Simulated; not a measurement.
Space group Pm-3m (No. 221). a = 3.727 Å, b = 3.727 Å, c = 3.727 Å, α = 90.00°, β = 90.00°, γ = 90.00°
| atom | site | symmetry | x | y | z |
| --- | --- | --- | --- | --- | --- |
| Y | 1b | m-3m | 0.5000 | 0.5000 | 0.5000 |
| Hg | 1a | m-3m | 0.0000 | 0.0000 | 0.0000 |

Equation of state of this YHg structure (not necessarily the ground state), with shape and atoms relaxed at each volume where symmetry leaves them free. It has no gap at any of these volumes. Computed with DFT PBE, scalar-relativistic, plane waves, PAW.

Settings: cutoff 420 eV, Γ-centred mesh 12×12×12 on the computed 2-atom cell, Gaussian smearing of 0.10 eV; no spin polarisation.

```
V (Å³/atom) E − E(largest V) (meV/atom) P (GPa)
     22.786                        51.81    11.11
     23.563                         6.57     7.62
     24.340                       -23.07     4.65
     25.117                       -39.41     2.13
     25.894                       -44.44    -0.01
     26.670                       -39.88    -1.81
     27.447                       -27.24    -3.34
     28.483                         0.00    -5.01
```

Task: Fit a third-order Birch–Murnaghan equation to E(V).

Result: V0 = 25.89 Å³/atom, B0 = 65 GPa, B0' = 4.5.

Spin-orbit coupling is left out, which matters for the bands of heavy elements.

Wall-clock times with 2 atoms in the input, where recorded: PBE single point (7 runs), 3.2 to 4.4 s each on one thread (processor not recorded); PBE cell relaxation, 12 s on one thread of Intel Xeon 6975P-C (Granite Rapids). Each time covers all that its run computed. Some hosts were shared with other jobs. The program was a development build.
